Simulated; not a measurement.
# AgPd: reference runs

Aim: a first look at AgPd with PBE, on the cell as given.

Everything below comes from runs of the program. Logs are shortened: lines on timing, memory, paths and dates and some standing lists are left out, and cuts for length are marked.

## (1) The cell of the first run

The cell holds a slab with vacuum, 6 atoms: a = 2.824 Å, b = 2.824 Å, c = 26.586 Å, α = 90.00°, β = 90.00°, γ = 120.00°.

## (2) Single point, PBE (the (0 0 1) slab of AgPd, cut from the database cell, not relaxed)

File input.yaml:

```yaml
crystal:
  lattice:
    - [2.8238856325, 0.0, 0.0]
    - [-1.4119428162, 2.4455566951, 0.0]
    - [0.0, 0.0, 26.5858883368]
  atoms:
    - { symbol: Pd, position: [0.3333333333, 0.6666666667, 0.2821045475] }
    - { symbol: Ag, position: [0.6666666667, 0.3333333333, 0.3692627285] }
    - { symbol: Pd, position: [0.0, 0.0, 0.4564209095] }
    - { symbol: Ag, position: [0.3333333334, 0.6666666667, 0.5435790905] }
    - { symbol: Pd, position: [0.6666666667, 0.3333333334, 0.6307372715] }
    - { symbol: Ag, position: [0.0, 0.0, 0.7178954525] }
hamiltonian:
  xc: pbe
  pseudopotentials: { kind: paw }
kpoints:
  mp_grid: { grid: [11, 11, 1] }
scf:
  occupations: { method: fermi_dirac, width: 0.05 }
output:
  forces: true
  eigenvalues: true
efield:
  axis: 3
  dipole_correction: true
  ramp_width: 0.04
```

Potentials or basis: built-in PAW.

Run with:

```sh
dft run input.yaml --threads 4 --pin off --max-ram 11264MiB --backend cpu --events-out ev --progress --plain --runs-dir out
```

The log of the run:

```text
Warning: RAYON_NUM_THREADS=4 ignored (pool sized by the plan → 4); use --threads N
Engine: dft, aarch64-unknown-linux-gnu
Pseudopotentials: kind: paw
Pseudopotential: Pd, paw, valence charge 18, recommended cutoff 420 eV (normal), Pd.paw
Pseudopotential: Ag, paw, valence charge 19, recommended cutoff 420 eV (normal), Ag.paw
Functional definition: PBE
  parameter kappa = 0.804
  parameter beta = 0.06672455060314922
  exchange = pbe_x(kappa = kappa, mu = beta*pi^2/3)
  correlation = pbe_c(beta = beta)
Crystal: 6 atoms, lattice volume = 183.601 Å³
Basis set: ecut = 420 eV, 3617 PW (Γ), exchange–correlation on 40×40×360 points (8 copies of the dense FFT grid, shifted against one another)
Bands: 67, of which v1, the nominal top of the filled ones, is band 56 counted from 1 (55 counted from 0)
Symmetry: 6 space group operations
Space group: P3m1 (ITA 156), of the structure as read, at distance tolerance 5.7e-5 Å
k-points: 16 of 121 (time reversal used)
Non-local potential: Pd, projectors of the file, l = 0: 2, l = 1: 2, l = 2: 2, l = 3: 1
Non-local potential: Ag, projectors of the file, l = 0: 3, l = 1: 2, l = 2: 2, l = 3: 1
PAW form: soft (Blöchl's): semilocal exchange-correlation on the pseudo side does not see the compensation charge
PAW one-centre angular grid: Pd, 590 points (default); XC on 64 Gauss nodes
PAW one-centre angular grid: Ag, 590 points (default); XC on 64 Gauss nodes
Initial density: superposition of atomic densities (neutral atoms: chi_scale 0, normalization atom), corrected by the library's trained network
Initial wavefunctions: pseudopotential atomic-orbital guess
Functional: x = pbe(κ = 0.804, μ = 0.2195149727645171), c = pbe(β = 0.06672455060314922)
SCF iter   1: F=—  HF=-43689.678958 eV  |F-HF|=—  |Δ(HF+E_count)|=         —  Δρ=9.24e-3  dr2=2.22e0  ethr=1.77e-3  p=0.006 e·Å  D=5.63e-3 V/Å  ΔV_dip=-0.15 eV  dr2_dipole=9.86e-1  V_vac-E_F(+/−)=4.58/4.73 eV  ⟨swp⟩=6.6  Hψ=4281  notcnv=0  defer=27
[... 17 lines left out ...]
Fermi energy:    7.018774 eV
Dipole field:    D = 0.025622 V/Å  (p = 0.025997 e·Å, saw-weighted, corrected)
Work function:   Φ+ = 4.6641 eV   Φ− = 5.3453 eV
Levels:          The Fermi level and band energies are counted from a zero that moves with the ramp; work functions are not
--- Per-component energies (eV) ---
  E_band       = -2330.285174
  E_kinetic    = 3124.627618
  E_local      = -178461.320255  (includes V_loc(G=0)·N_el)
  E_nonlocal   = 893.631356
  E_hartree    = 87838.167212
  E_xc         = -1059.317516
  E_vxc        = -1337.652076  (∫ρ·V_xc dr)
  E_paw        = -22958.633694  (= ΣΔE_a)
  E_vpaw       = -2225.767585  (= ΣTr[D̂ρ^β])
  E_aug_tail   = 0.001600  (compensation charges beyond the density's cutoff)
  E_efield     = 0.000333  (sawtooth field / dipole correction)
  E_vefield    = -0.088390  (∫n·V_field dr)
  E_ewald      = 66933.229053
  E_smearing   = -0.033047  (= −TS)
  E_closure    = -0.000000  (closes the sum)
  Σ components = -43689.647340   (vs F -43689.647340, Δ=0.00e0)
--- Forces (eV/Å), atoms counted from 1 ---
  atom   1  Pd    -0.00000000    -0.00000000    -0.07191244
  atom   2  Ag    -0.00000000    -0.00000000    -0.09830188
  atom   3  Pd     0.00000000     0.00000000     0.04505858
  atom   4  Ag    -0.00000000    -0.00000000    -0.04752503
  atom   5  Pd     0.00000000     0.00000000     0.06016709
  atom   6  Ag     0.00000000     0.00000000     0.11251007
  max |Σ_I F_I| component: 3.63e-6 eV/Å
--- Band table (eV; the first three rows and the last of 16) ---
  k-point 0: bands = ["-84.4171", "-84.4062", "-84.2853", "-76.6081", "-76.6066", "-76.3497", "-47.8791", "-47.8487", "-47.8263", "-47.8263", "-47.8230", "-47.8230", "-47.7485", "-47.6933", "-47.6933", "-42.2880", "-42.2808", "-42.2509", "-42.2509", "-42.2473", "-42.2473", "-42.0629", "-42.0629", "-41.8831", "0.1230", "0.6171", "0.9828", "1.5024", "1.6911", "2.1689", "2.8245", "2.8245", "2.8709", "2.8709", "2.9689", "2.9689", "3.4154", "3.7476", "3.7476", "3.7677", "3.9289", "3.9411", "3.9411", "4.0387", "4.0387", "4.8549", "4.9792", "4.9792", "5.1094", "5.1094", "5.2241", "5.2241", "5.9140", "6.3274", "6.3274", "6.4785", "6.4785", "6.7317", "6.7317", "7.3638", "8.1614", "11.5113", "12.2270", "13.1585", "13.7478", "15.2201", "15.7812"]
  k-point 1: bands = ["-84.4158", "-84.4050", "-84.2840", "-76.6060", "-76.6045", "-76.3477", "-47.8775", "-47.8472", "-47.8393", "-47.8361", "-47.8295", "-47.8263", "-47.7469", "-47.7063", "-47.6965", "-42.2856", "-42.2784", "-42.2700", "-42.2663", "-42.2556", "-42.2520", "-42.0820", "-42.0676", "-41.8807", "0.3662", "0.8517", "1.2045", "1.6488", "1.8367", "2.3202", "2.7394", "2.7833", "2.8742", "2.9529", "3.0003", "3.0982", "3.4057", "3.5637", "3.7047", "3.7299", "3.7444", "3.9019", "3.9249", "3.9999", "4.0417", "4.8788", "4.9513", "5.0639", "5.1213", "5.2376", "5.2413", "5.3498", "5.6516", "6.2254", "6.3092", "6.3278", "6.4612", "6.7072", "6.8663", "8.0074", "8.8541", "11.7171", "12.4130", "13.3591", "13.8648", "15.4210", "15.9376"]
  k-point 2: bands = ["-84.4124", "-84.4015", "-84.2806", "-76.6006", "-76.5991", "-76.3422", "-47.8742", "-47.8731", "-47.8710", "-47.8429", "-47.8383", "-47.8351", "-47.7425", "-47.7412", "-47.7053", "-42.3210", "-42.3173", "-42.2791", "-42.2721", "-42.2682", "-42.2646", "-42.1329", "-42.0802", "-41.8743", "1.0090", "1.4259", "1.6903", "1.9648", "2.1246", "2.5110", "2.6186", "2.6820", "2.7635", "3.0894", "3.2075", "3.3062", "3.3603", "3.3655", "3.4564", "3.7103", "3.7134", "3.8646", "3.9107", "4.0737", "4.2372", "4.7471", "4.8437", "4.9382", "5.2490", "5.5293", "5.5378", "5.6139", "5.7298", "5.9227", "6.2514", "6.4173", "6.4612", "6.6462", "7.6730", "9.0898", "10.1837", "12.3280", "12.9569", "13.9590", "14.2725", "16.0277", "16.4196"]
  k-point 15: bands = ["-84.3992", "-84.3883", "-84.2674", "-76.5795", "-76.5780", "-76.3210", "-47.9555", "-47.9523", "-47.9244", "-47.9211", "-47.8563", "-47.8265", "-47.8227", "-47.7915", "-47.7257", "-42.4394", "-42.4354", "-42.3937", "-42.3898", "-42.2544", "-42.2511", "-42.2475", "-42.2055", "-41.8496", "2.0303", "2.2571", "2.3018", "2.3949", "2.3988", "2.5378", "2.5685", "2.6232", "2.7463", "2.8911", "2.9595", "3.0246", "3.1535", "3.1887", "3.2366", "4.4207", "4.6753", "4.8460", "4.9440", "4.9767", "5.2774", "5.3363", "5.3988", "5.4296", "5.5742", "5.6922", "5.8230", "6.2382", "6.3749", "6.5018", "11.2301", "11.3229", "11.5917", "11.8149", "12.3249", "12.9151", "13.5899", "13.6446", "14.1650", "14.2396", "14.7816", "14.9919", "15.4441"]
```

Run time: 4.5 s. Hardware: 4 threads of Arm Neoverse V2, shared host; peak memory 0.6 GiB.

Results:

| Item | Value |
| --- | --- |
| Free energy | -43689.6473 eV |
| Largest force | 0.113 eV/Å |
| Band gap on the k mesh | none (metal or under the smearing width) |
| Work function of the upper face | 4.66 eV |
| Work function of the lower face | 5.35 eV |
| Dipole across the slab | 0.026 e·Å |

Forces in eV/Å, atoms in the order of the input:
```
Pd   0.000  0.000 -0.072
Ag   0.000  0.000 -0.098
Pd   0.000  0.000  0.045
Ag   0.000  0.000 -0.048
Pd   0.000  0.000  0.060
Ag   0.000  0.000  0.113
```

Levels at points of the mesh, in eV from the Fermi level:
```tsv
k point	band 53	band 54	band 55	band 56	band 57	band 58	band 59	band 60
(0.00, 0.00, 0.00)	-1.10	-0.69	-0.69	-0.54	-0.54	-0.29	-0.29	0.35
```
